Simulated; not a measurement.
# InHg: what changed settings do

The task: vary one input for InHg at random, run each variation, and where one fails, undo its changes one group at a time.

Computed with an electronic-structure code (DFT PBE, scalar-relativistic, plane waves, PAW for the reference; the trials change it, as their inputs show, unless a step's input says otherwise).

7 further runs of the same task are left out: 1 that didn't finish, 6 set aside as unsound or not needed.

## 1. The structure to begin with

The structure is trigonal, space group R-3m (No. 166). Conventional cell: a = 3.572 Å, b = 3.572 Å, c = 13.168 Å, α = 90.00°, β = 90.00°, γ = 120.00°. Around In (site symmetry -3m) lie 6 Hg at 3.01 Å. Hg (site symmetry -3m) is surrounded by 6 In at 3.01 Å.

As a file:

```cif
data_structure
_symmetry_space_group_name_H-M 'R-3m:H'
_symmetry_Int_Tables_number 166
_cell_length_a 3.5720
_cell_length_b 3.5720
_cell_length_c 13.1680
_cell_angle_alpha 90.000
_cell_angle_beta 90.000
_cell_angle_gamma 120.000
_cell_volume 145.50
loop_
_atom_site_label
_atom_site_type_symbol
_atom_site_symmetry_multiplicity
_atom_site_Wyckoff_symbol
_atom_site_fract_x
_atom_site_fract_y
_atom_site_fract_z
_atom_site_occupancy
In1 In 3 b 0.66667 0.33333 0.83333 1
Hg1 Hg 3 a 0.00000 0.00000 0.00000 1
```

Source of the structure: the Crystallography Open Database. It is taken as it stands there.

## 2. The reference input

Contents of input.yaml:

```yaml
crystal:
  lattice:
    - [1.7860015713, 1.031148488, 4.38933]
    - [-1.7860015713, 1.031148488, 4.38933]
    - [0.0, -2.062296976, 4.38933]
  atoms:
    - { symbol: In, position: [0.5, 0.5, 0.5] }
    - { symbol: Hg, position: [0.0, 0.0, 0.0] }
basis:
  ecutwfc: 420
kpoints:
  mp_grid: { grid: [6, 6, 6] }
hamiltonian:
  xc: pbe
scf:
  occupations: { method: gaussian, width: 0.1 }
output:
  forces: true
  stress: true
  eigenvalues: true
```

Its results, from an earlier run: -9705.6326 eV/atom at zero smearing, pressure 4.15 GPa, largest force 0.000 eV/Å, no gap on the mesh, in 6 SCF cycles and 3.9 s.

Settings here are deliberately varied, not converged. Energies are extrapolated to zero smearing. Many trials also carry a cap on SCF cycles, which stays when other changes are undone.

## 3. Trial 1

Contents of input.yaml:

```yaml
crystal:
  lattice:
    - [1.7860015713, 1.031148488, 4.38933]
    - [-1.7860015713, 1.031148488, 4.38933]
    - [0.0, -2.062296976, 4.38933]
  atoms:
    - { symbol: In, position: [1.018, 0.643, 1.286] }
    - { symbol: Hg, position: [0.518, 0.143, 0.786] }
basis:
  ecutwfc: 420
kpoints:
  mp_grid: { grid: [6, 6, 6] }
hamiltonian:
  xc: pbe
scf:
  occupations: { method: fermi_dirac, width: "0.005 Ry" }
  mixing:
    algorithm: msr1
    beta: 0.17
    ndim: 1
    preconditioner: local_kerker
    q_tf: 0.94
  max_iter: 52
output:
  forces: true
  stress: true
  eigenvalues: true
```

Run with:

```sh
> dft run input.yaml --threads 1 --pin off --max-ram 1331MiB --backend cpu --events-out ev --progress --plain --runs-dir out
```

The log of the run (excerpt; [...] marks lines left out):

```text
[...]
SCF converged after 30 iterations
Free energy (F): -19411.270465 eV
[...]
E sigma→0 (E₀):  -19411.264994 eV
Entropy (-TS):   -0.010943 eV (-5.472 meV/atom)
Fermi energy:    13.041703 eV
[...]
--- Forces (eV/Å), atoms counted from 1 ---
  atom   1  In     0.00000000     0.00000000    -0.00000000
  atom   2  Hg    -0.00000000    -0.00000000    -0.00000000
[...]
--- Stress (GPa, compression-positive) ---
        4.459122      -0.000000       0.000000
       -0.000000       4.459122       0.000000
        0.000000       0.000000       3.795500
  P = ⅓ Tr σ = 4.2379 GPa (42.379 kbar)
--- Band table (eV; the first three rows and the last of 32) ---
  k-point 0: bands = ["-102.3122", "-50.7808", "-50.7244", "-50.7244", "-1.7407", "-1.7205", "-1.7205", "-1.6326", "-1.6326", "3.2621", "5.4208", "5.7667", "5.7667", "5.9853", "5.9853", "11.9039", "13.4470", "19.5081", "19.5081", "22.5191", "23.3241"]
[...]
```

It took 9.5 s on 1 thread of an x86-64 CPU, shared host; peak memory 0.36 GiB.

The run converges in 30 SCF iterations on 32 irreducible k-points: energy 0.14 meV per atom above the reference, pressure 4.24 GPa, no gap on the mesh.

## 4. Trial 2

input.yaml, as its differences from that of step 2:

```diff
@@ -9,9 +9,10 @@
 basis:
-  ecutwfc: 420
+  ecutwfc: 450
 kpoints:
-  mp_grid: { grid: [6, 6, 6] }
+  mp_grid: { kspacing: 1.4 }
 hamiltonian:
-  xc: pbe
+  xc: r2scan
 scf:
   occupations: { method: gaussian, width: 0.1 }
+  n_extra_bands: 20
 output:
```

Run with:

```sh
> dft run input.yaml --threads 1 --pin off --max-ram 1331MiB --backend cpu --events-out ev --progress --plain --runs-dir out
```

The log of the run (excerpt; [...] marks lines left out):

```text
Warning: basis.ecutwfc = 450 eV is below the records' recommended 500 eV, and the density's cutoff is lower with it unless basis.ecutrho_ratio is high enough to keep the records' density cutoff: compare with a run at a higher cutoff
Warning: RAYON_NUM_THREADS=1 ignored (pool sized by the plan → 1); use --threads N
scf.n_extra_bands = 20 over 17 filled bands (N_el = 33.0): the run solves 37 bands
[...]
Pseudopotentials: kind: paw
Pseudopotential: In, paw, valence charge 13, recommended cutoff 500 eV (meta_gga), In.paw
Pseudopotential: Hg, paw, valence charge 20, recommended cutoff 500 eV (meta_gga), Hg.paw
Functional definition: r2SCAN
[...]
Crystal: 2 atoms, lattice volume = 48.501 Å³
Basis set: ecut = 450 eV, 1041 PW (Γ), exchange–correlation on 144×144×144 points (64 copies of the dense FFT grid, shifted against one another)
Bands: 37, of which v1, the nominal top of the filled ones, is band 17 counted from 1 (16 counted from 0)
Symmetry: 12 space group operations
Space group: R-3m (ITA 166), of the structure as read, at distance tolerance 3.6e-5 Å
k-points: 4 of 8
[...]
SCF iter   1: F=—  HF=-19440.267265 eV  |F-HF|=—  |Δ(HF+E_count)|=         —  Δρ=1.17e-2  dr2=4.63e-2  dr2_τ=1.29e-2  ethr=1.77e-3  ⟨swp⟩=5.5  Hψ=658  notcnv=0  defer=37
[...]
SCF iter   7: F=-19440.290628 eV  HF=-19440.290628 eV  |F-HF|=5.68e-9  |Δ(HF+E_count)|=   4.95e-7  Δρ=4.22e-6  dr2=1.31e-8  dr2_τ=1.15e-9  ethr=3.03e-10  ⟨swp⟩=11.5  Hψ=912  notcnv=0
[...]
SCF converged after 7 iterations
Free energy (F): -19440.290628 eV
[...]
E sigma→0 (E₀):  -19440.280987 eV
Entropy (-TS):   -0.019283 eV (-9.641 meV/atom)
Fermi energy:    12.364271 eV
[...]
--- Forces (eV/Å), atoms counted from 1 ---
  atom   1  In     0.00000000     0.00000000    -0.00000000
  atom   2  Hg     0.00000000     0.00000000     0.00000000
[...]
--- Stress (GPa, compression-positive) ---
       -2.405753      -0.000000       0.000000
       -0.000000      -2.405753       0.000000
        0.000000       0.000000      -9.076962
  P = ⅓ Tr σ = -4.6295 GPa (-46.295 kbar)
--- Band table (eV) ---
[...]
```

It took 6 s on 1 thread of an x86-64 CPU, shared host; peak memory 0.5 GiB.

The run converges in 7 SCF iterations on 4 irreducible k-points: pressure -4.63 GPa, no gap on the mesh. It warns that the cutoff lies under the recommended one.

## 5. Trial 3

input.yaml, as its differences from that of step 2:

```diff
@@ -14,2 +14,3 @@
   xc: pbe
+  dispersion: d4
 scf:
```

Run with:

```sh
> dft run input.yaml --threads 1 --pin off --max-ram 1331MiB --backend cpu --events-out ev --progress --plain --runs-dir out
```

The log of the run (excerpt; [...] marks lines left out):

```text
[...]
SCF converged after 6 iterations
Free energy (F): -19412.088088 eV
[...]
E sigma→0 (E₀):  -19412.086503 eV
Entropy (-TS):   -0.003170 eV (-1.585 meV/atom)
Fermi energy:    13.047723 eV
[...]
--- Forces (eV/Å), atoms counted from 1 ---
  atom   1  In    -0.00000000     0.00000000     0.00000000
  atom   2  Hg     0.00000000     0.00000000    -0.00000000
[...]
--- Stress (GPa, compression-positive) ---
        1.799772      -0.000000       0.000000
       -0.000000       1.799772       0.000000
        0.000000       0.000000       1.179681
  P = ⅓ Tr σ = 1.5931 GPa (15.931 kbar)
--- Band table (eV; the first three rows and the last of 32) ---
  k-point 0: bands = ["-102.3139", "-50.7814", "-50.7265", "-50.7265", "-1.7441", "-1.7226", "-1.7226", "-1.6357", "-1.6357", "3.2619", "5.4200", "5.7643", "5.7643", "5.9845", "5.9845", "11.9032", "13.4468", "19.5080", "19.5080", "22.5188", "23.3237"]
[...]
```

Run time: 4.1 s. Hardware: 1 thread of an x86-64 CPU, shared host; peak memory 0.37 GiB.

The run converges in 6 SCF iterations on 32 irreducible k-points: pressure 1.59 GPa, no gap on the mesh.

## 6. Trial 4

input.yaml, as its differences from that of step 2:

```diff
@@ -8,2 +8,3 @@
     - { symbol: Hg, position: [0.0, 0.0, 0.0] }
+total_charge: 0.1
 basis:
@@ -13,5 +14,6 @@
 hamiltonian:
-  xc: pbe
+  xc: pbesol
 scf:
   occupations: { method: gaussian, width: 0.1 }
+  convergence: { dr2_threshold: "1e-5 eV" }
 output:
```

Run with:

```sh
> dft run input.yaml --threads 1 --pin off --max-ram 1331MiB --backend cpu --events-out ev --progress --plain --runs-dir out
```

The log of the run (excerpt; [...] marks lines left out):

```text
Warning: scf.convergence.dr2_threshold = 1e-5 eV is looser than this run's default, which is 1e-7 eV or tighter. The error in the forces grows as the threshold's square root, so leave the key out unless less accurate forces are enough
Warning: output.stress: scf.convergence.dr2_threshold = 1e-5 eV is looser than the 2e-10 eV advised for a printed stress (1e-10 eV for each atom of the cell: 2). What an SCF threshold leaves in a stress goes as its square root, and in the free energy as the threshold itself, and one [...]
Warning: RAYON_NUM_THREADS=1 ignored (pool sized by the plan → 1); use --threads N
[...]
Pseudopotentials: kind: paw
Pseudopotential: In, paw, valence charge 13, recommended cutoff 420 eV (normal), In.paw
Pseudopotential: Hg, paw, valence charge 20, recommended cutoff 420 eV (normal), Hg.paw
Functional definition: PBEsol
[...]
Crystal: 2 atoms, lattice volume = 48.501 Å³
Basis set: ecut = 420 eV, 915 PW (Γ), exchange–correlation on 72×72×72 points (8 copies of the dense FFT grid, shifted against one another)
Bands: 21, of which v1, the nominal top of the filled ones, is band 16 counted from 1 (15 counted from 0)
Symmetry: 12 space group operations
Space group: R-3m (ITA 166), of the structure as read, at distance tolerance 3.6e-5 Å
k-points: 32 of 216
[...]
SCF iter   1: F=—  HF=-19194.807569 eV  |F-HF|=—  |Δ(HF+E_count)|=         —  Δρ=1.01e-2  dr2=5.85e-2  ethr=1.77e-3  ⟨swp⟩=5.9  Hψ=2934  notcnv=0
[...]
SCF iter   6: F=-19194.788489 eV  HF=-19194.788489 eV  |F-HF|=1.12e-8  |Δ(HF+E_count)|=   1.15e-7  Δρ=1.08e-5  dr2=1.79e-8  ethr=1.24e-9  ⟨swp⟩=5.1  Hψ=2878  notcnv=0
[...]
SCF converged after 6 iterations
Free energy (F): -19194.788489 eV
[...]
E sigma→0 (E₀):  -19194.787054 eV
Entropy (-TS):   -0.002870 eV (-1.435 meV/atom)
Fermi energy:    12.709019 eV
[...]
--- Forces (eV/Å), atoms counted from 1 ---
  atom   1  In     0.00000000    -0.00000000    -0.00000000
  atom   2  Hg    -0.00000000     0.00000000     0.00000000
[...]
--- Stress (GPa, compression-positive) ---
        0.706975      -0.000000       0.000000
       -0.000000       0.706975       0.000000
        0.000000       0.000000      -0.521305
  P = ⅓ Tr σ = 0.2975 GPa (2.975 kbar)
--- Band table (eV; the first three rows and the last of 32) ---
  k-point 0: bands = ["-102.5042", "-50.9237", "-50.8571", "-50.8571", "-1.8330", "-1.8219", "-1.8219", "-1.7264", "-1.7264", "3.0750", "5.2909", "5.6539", "5.6539", "5.8596", "5.8596", "11.7185", "13.2647", "19.3163", "19.3163", "22.3302", "23.1423"]
[...]
```

Wall time 4.6 s (1 thread of an x86-64 CPU, shared host); peak memory 0.37 GiB.

The run converges in 6 SCF iterations on 32 irreducible k-points: pressure 0.30 GPa (with the neutralising background of the charged cell), no gap on the mesh. It warns that the SCF threshold is loose for the forces; that the typed SCF threshold is loose for the stress.

## 7. Trial 5

input.yaml, as its differences from that of step 2:

```diff
@@ -9,7 +9,7 @@
 basis:
-  ecutwfc: 420
+  ecutwfc: 500
 kpoints:
-  mp_grid: { grid: [6, 6, 6] }
+  mp_grid: { grid: [3, 3, 3], shift: [0.25, 0.25, 0.25] }
 hamiltonian:
-  xc: pbe
+  xc: r2scan
 scf:
```

Run with:

```sh
> dft run input.yaml --threads 1 --pin off --max-ram 1331MiB --backend cpu --events-out ev --progress --plain --runs-dir out
```

The log of the run (excerpt; [...] marks lines left out):

```text
[...]
SCF converged after 6 iterations
Free energy (F): -19439.511296 eV
[...]
E sigma→0 (E₀):  -19439.507935 eV
Entropy (-TS):   -0.006722 eV (-3.361 meV/atom)
Fermi energy:    12.949345 eV
[...]
--- Forces (eV/Å), atoms counted from 1 ---
  atom   1  In     0.00000000     0.00000000    -0.00000000
  atom   2  Hg    -0.00000000     0.00000000     0.00000000
[...]
--- Stress (GPa, compression-positive) ---
        3.708271      -0.000000       0.000000
       -0.000000       3.708271       0.000000
        0.000000       0.000000      -1.932487
  P = ⅓ Tr σ = 1.8280 GPa (18.280 kbar)
--- Band table (eV; the first three rows and the last of 10) ---
  k-point 0: bands = ["-104.9730", "-52.8035", "-52.7705", "-52.7705", "-2.3939", "-2.3437", "-2.3437", "-2.2735", "-2.2735", "2.8668", "4.8642", "5.1587", "5.1587", "5.4169", "5.4169", "10.8821", "14.5000", "19.7989", "19.7989", "23.1334", "23.7232"]
[...]
```

It took 6.6 s on 1 thread of an x86-64 CPU, shared host; peak memory 0.51 GiB.

The run converges in 6 SCF iterations on 10 irreducible k-points: pressure 1.83 GPa, no gap on the mesh.

## 8. Trial 6

input.yaml, as its differences from that of step 2:

```diff
@@ -9,3 +9,3 @@
 basis:
-  ecutwfc: 420
+  ecutwfc: 30
 kpoints:
@@ -15,3 +15,6 @@
 scf:
-  occupations: { method: gaussian, width: 0.1 }
+  occupations: { method: fixed }
+  lower_state_search: "off"
+  mixing: { algorithm: anderson, preconditioner: ldos }
+  max_iter: 68
 output:
@@ -20 +23,2 @@
   eigenvalues: true
+  optics: { e_range: [0, 10], sigma: 0.2 }
```

Run with:

```sh
> dft run input.yaml --threads 1 --pin off --max-ram 1331MiB --backend cpu --events-out ev --progress --plain --runs-dir out
```

The log of the run:

```text
Error: inconsistent input (scf.mixing.preconditioner, scf.occupations.method): ldos needs the smeared local DOS at the Fermi level to build its model. With no smearing kernel (method: fixed, a smearing width below the step floor, tetrahedron integration, or explicit occupations) the LDOS field is never tabulated. Use a smearing scheme with a finite width, or preconditioner: auto
```

Run time: 0.02 s. Hardware: 1 thread, shared host; peak memory 0.06 GiB.

The program refuses the input.

## 9. Trial 6, with the occupations set back

input.yaml, as its differences from that of step 8:

```diff
@@ -15,3 +15,3 @@
 scf:
-  occupations: { method: fixed }
+  occupations: { method: gaussian, width: 0.1 }
   lower_state_search: "off"
```

Run with:

```sh
> dft run input.yaml --threads 1 --pin off --max-ram 1331MiB --backend cpu --events-out ev --progress --plain --runs-dir out
```

The log of the run:

```text
Error: inconsistent input (basis.ecutwfc, kpoints): the smallest per-k basis holds n_pw = 16 plane waves (k-point 21, counted from 0 among those solved) but the deck needs at least 18 band(s) per channel, and no run solves more bands than the smallest per-k basis has plane waves; raise basis.ecutwfc until the smallest per-k basis, which caps the automatic band count, holds at least 18 plane waves
```

Wall time 0.2 s (1 thread, shared host); peak memory 0.08 GiB.

The program refuses the input.

The trial was not followed further.

## 10. Trial 7

input.yaml, as its differences from that of step 2:

```diff
@@ -13,5 +13,7 @@
 hamiltonian:
-  xc: pbe
+  xc: gga
 scf:
   occupations: { method: gaussian, width: 0.1 }
+  convergence: { dr2_threshold: "1e-6 eV" }
+  max_iter: 97
 output:
```

Run with:

```sh
> dft run input.yaml --threads 1 --pin off --max-ram 1331MiB --backend cpu --events-out ev --progress --plain --runs-dir out
```

The log of the run:

```text
Error: YAML parse error: error: line 14 column 7: hamiltonian.xc: unknown variant `gga`, expected one of `lda`, `lda-pw`, `pw92`, `pbe`, `pbesol`, `rpbe`, `revpbe`, `blyp`, `pbe0`, `revpbe0`, `b3lyp`, `b3lyp5`, `hse06`, `wpbeh`, `hiss`, `lc_wpbe`, `cam_b3lyp`, `hf`, `r2scan`, `r2scanh`, `r2scan0`, `r2scan50`
  --> <input>:14:7
   |
12 |   mp_grid: { grid: [6, 6, 6] }
13 | hamiltonian:
14 |   xc: gga
   |       ^ hamiltonian.xc: unknown variant `gga`, expected one of `lda`, `lda-pw`, `pw92`, `pbe`, `pbesol`, `rpbe`, `revpbe`, `blyp`, `pbe0`, `revpbe0`, `b3lyp`, `b3lyp5`, `hse06`, `wpbeh`, `hiss`, `lc_wpbe`, `cam_b3lyp`, `hf`, `r2scan`, `r2scanh`, `r2scan0`, `r2scan50`
15 | scf:
16 |   occupations: { method: gaussian, width: 0.1 }
   |
```

It took 0.02 s on 1 thread, shared host; peak memory 0.06 GiB.

The program refuses the input.

## 11. Trial 7, with the functional set back

input.yaml, as its differences from that of step 10:

```diff
@@ -13,3 +13,3 @@
 hamiltonian:
-  xc: gga
+  xc: pbe
 scf:
```

Run with:

```sh
> dft run input.yaml --threads 1 --pin off --max-ram 1331MiB --backend cpu --events-out ev --progress --plain --runs-dir out
```

The log of the run (excerpt; [...] marks lines left out):

```text
Warning: scf.convergence.dr2_threshold = 1e-6 eV is looser than this run's default, which is 1e-7 eV or tighter. The error in the forces grows as the threshold's square root, so leave the key out unless less accurate forces are enough
Warning: output.stress: scf.convergence.dr2_threshold = 1e-6 eV is looser than the 2e-10 eV advised for a printed stress (1e-10 eV for each atom of the cell: 2). What an SCF threshold leaves in a stress goes as its square root, and in the free energy as the threshold itself, and one [...]
Warning: RAYON_NUM_THREADS=1 ignored (pool sized by the plan → 1); use --threads N
[...]
Pseudopotentials: kind: paw
Pseudopotential: In, paw, valence charge 13, recommended cutoff 420 eV (normal), In.paw
Pseudopotential: Hg, paw, valence charge 20, recommended cutoff 420 eV (normal), Hg.paw
Functional definition: PBE
[...]
Crystal: 2 atoms, lattice volume = 48.501 Å³
Basis set: ecut = 420 eV, 915 PW (Γ), exchange–correlation on 72×72×72 points (8 copies of the dense FFT grid, shifted against one another)
Bands: 21, of which v1, the nominal top of the filled ones, is band 17 counted from 1 (16 counted from 0)
Symmetry: 12 space group operations
Space group: R-3m (ITA 166), of the structure as read, at distance tolerance 3.6e-5 Å
k-points: 32 of 216
[...]
SCF iter   1: F=—  HF=-19411.266281 eV  |F-HF|=—  |Δ(HF+E_count)|=         —  Δρ=1.34e-3  dr2=8.99e-4  ethr=1.77e-3  ⟨swp⟩=5.9  Hψ=2927  notcnv=0
[...]
SCF iter   6: F=-19411.266851 eV  HF=-19411.266851 eV  |F-HF|=6.11e-10  |Δ(HF+E_count)|=   1.65e-8  Δρ=3.08e-6  dr2=3.00e-9  ethr=1.97e-10  ⟨swp⟩=3.8  Hψ=2417  notcnv=0
[...]
SCF converged after 6 iterations
Free energy (F): -19411.266851 eV
[...]
E sigma→0 (E₀):  -19411.265266 eV
Entropy (-TS):   -0.003170 eV (-1.585 meV/atom)
Fermi energy:    13.047723 eV
[...]
--- Forces (eV/Å), atoms counted from 1 ---
  atom   1  In    -0.00000000    -0.00000000     0.00000000
  atom   2  Hg    -0.00000000     0.00000000    -0.00000000
[...]
--- Stress (GPa, compression-positive) ---
        4.321168      -0.000000       0.000000
       -0.000000       4.321168       0.000000
        0.000000       0.000000       3.810934
  P = ⅓ Tr σ = 4.1511 GPa (41.511 kbar)
--- Band table (eV; the first three rows and the last of 32) ---
  k-point 0: bands = ["-102.3139", "-50.7814", "-50.7265", "-50.7265", "-1.7441", "-1.7226", "-1.7226", "-1.6357", "-1.6357", "3.2619", "5.4200", "5.7643", "5.7643", "5.9845", "5.9845", "11.9032", "13.4468", "19.5080", "19.5080", "22.5188", "23.3237"]
[...]
```

It took 3.4 s on 1 thread of an x86-64 CPU, shared host; peak memory 0.36 GiB.

The run converges in 6 SCF iterations on 32 irreducible k-points: the reference's energy to 0.01 meV per atom, pressure 4.15 GPa, no gap on the mesh. It warns that the SCF threshold is loose for the forces; that the typed SCF threshold is loose for the stress.

## 12. The trials side by side

```
trial                                                                                   keys drawn  first outcome         set back  last run, energy against the reference (per atom)  its CPU time
    1                                                   the structure, the mixing, the occupations      converged             none                                           0.14 meV         9.5 s
    2                        the band count, the wavefunction cutoff, the k-points, the functional      converged             none                                                n/a         5.9 s
    3                                                                    the dispersion correction      converged             none                                                n/a           4 s
    4                                                   the charge, the SCF limits, the functional      converged             none                                                n/a         4.6 s
    5                                                                 the k-points, the functional      converged             none                                                n/a         6.6 s
    6  the wavefunction cutoff, the mixing, the occupations, the search for lower states, the task        refused  the occupations                                                n/a        0.19 s
    7                                                               the SCF limits, the functional        refused   the functional                                           0.00 meV         3.3 s
```

Of the 7 drawn inputs in this table 5 converged at once. Energies (at zero smearing) are compared only where functional, U, dispersion, potentials, charge, fields and number of atoms are the reference's. The inputs are trials, many of them unsound on purpose. Their numbers show the effect of the settings and aren't properties of the material.
